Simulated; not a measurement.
## Equilibrium volume of ScAg by functional

```xyz
2
Lattice="3.4211 0.0000 0.0000 0.0000 3.4211 0.0000 0.0000 0.0000 3.4211" Properties=species:S:1:pos:R:3 pbc="T T T"
Sc    1.7106    1.7106    1.7106
Ag    0.0000    0.0000    0.0000
```

The conventional cell has a = 3.421 Å, b = 3.421 Å, c = 3.421 Å, α = 90.00°, β = 90.00°, γ = 90.00°. Sc (atom 1) has 8 Ag at 2.96 Å as nearest neighbours. Ag (atom 2) has 8 Sc at 2.96 Å as nearest neighbours.

The cell is the one relaxed in the Materials Project (mp-11237), not relaxed further here; entries there can be hypothetical.

All-electron LAPW, scalar-relativistic.

Settings: a Γ-centred 10×10×10 k mesh, Fermi–Dirac smearing of 0.05 eV, basis error target 0.25 meV/atom, no spin polarisation.

With PBEsol, a Birch–Murnaghan fit over five volumes gives V0 = 19.37 Å³/atom, B0 = 91.9 GPa and B0′ = 4.58. At the listed cell (20.02 Å³/atom) the functionals give these pressures:

```csv
functional,P (GPa)
PBEsol,-2.81
LDA,-6.19
r²SCAN,-0.34
PBE,1.31
```

(1) Taking the stiffness at this cell, B = B0 + B0′P = 79.0 GPa, to hold for all functionals, estimate each one's zero-pressure volume for this shape.

(2) A second LDA run at V/V(cell) = 1.04 gives -8.77 GPa. Use both LDA points to improve its estimate.

Results:

(1) Murnaghan's form from the cell, V0 = V (1 − B0′P/B)^(−1/B0′), gives LDA 18.72, r²SCAN 19.93, PBE 20.37 Å³/atom, against 19.37 for PBEsol; in length, LDA -1.1 %, r²SCAN +1.0 %, PBE +1.7 % from PBEsol. Each functional's own stiffness differs, by 20 to 30 % at times, and the shifts of volume are uncertain by as much.

(2) The mean modulus over that step is −ΔP/Δln V = 66 GPa. A Murnaghan curve with the same B0′ through both points has B0 = 100 GPa and V0 = 18.61 Å³/atom, which replaces the first estimate of 18.72.

Time and hardware: 9 timed runs behind this (inputs of 2 atoms) took 15 to 24 s of wall time each (median 17 s), on one thread (processor not recorded). The program was a development build.
